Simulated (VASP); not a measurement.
Crystal: NbRh.

```xyz
4
Lattice="4.5100 0.0000 0.0000 0.0000 2.8130 0.0000 0.0000 0.0000 4.8080" Properties=species:S:1:pos:R:3 pbc="T T T"
Rh    3.3825    1.4065    1.5770
Rh    1.1275    1.4065    3.2310
Nb    3.3825    0.0000    3.9329
Nb    1.1275    0.0000    0.8751
```

```yaml
Program: VASP 6.6.1
Task: relaxation of cell and atoms
Functional: PBE
Potentials_or_basis: VASP PAW PBE potentials, release 64 (Rh_pv, Nb_sv)
Cutoff: 600 eV
k_mesh: 5 × 7 × 5
Occupations: fermi-dirac, width 0.05 eV
Spin: no spin polarisation
```

At the start: pressure 10.0 GPa; volume 15.25 Å³/atom.

**Question.** How do energy, volume and symmetry change on relaxing?

**Answer.** Over 13 steps the energy falls by 42.9 meV/atom and the volume is 15.94 Å³/atom (+4.5 %); space group Pmma (No. 51, to 0.05 Å).

Step by step:
| step | energy change (eV) | largest force (eV/Å) | pressure (GPa) | volume (Å³) |
| --- | --- | --- | --- | --- |
| 1 | 0.0000 | 0.7370 | 10.00 | 61.00 |
| 2 | 0.2052 | 0.4264 | -16.45 | 69.78 |
| 3 | -0.1086 | 0.5160 | -1.66 | 64.07 |
| 4 | -0.1087 | 0.5215 | -1.32 | 63.97 |
| 5 | -0.1460 | 0.2817 | -0.19 | 63.69 |
| 6 | -0.1516 | 0.2048 | 0.59 | 63.53 |
| 7 | -0.1666 | 0.1303 | -0.64 | 63.93 |
| 8 | -0.1689 | 0.0888 | -1.31 | 64.15 |
| 9 | -0.1650 | 0.0492 | 2.52 | 63.10 |
| 10 | -0.1712 | 0.0443 | 0.06 | 63.75 |
| 11 | -0.1712 | 0.0413 | 0.15 | 63.74 |
| 12 | -0.1717 | 0.0103 | 0.09 | 63.76 |
| 13 | -0.1717 | 0.0043 | 0.06 | 63.77 |

Final structure:
```xyz
4
Lattice="4.5907 0.0000 0.0000 0.0000 2.8349 0.0000 0.0000 0.0000 4.9002" Properties=species:S:1:pos:R:3 pbc="T T T"
Rh    3.4430    1.4175    1.5270
Rh    1.1477    1.4175    3.3733
Nb    3.4430    2.8349    3.9318
Nb    1.1477    2.8349    0.9685
```

Cost: the PBE cell relaxation behind this (4 atoms in its input) took 17 min of wall time on one MPI rank of AMD EPYC 9R45 (Zen 5). Command: `mpirun -np 1 vasp_std > vasp.out`. The host was shared, so the time is rough.
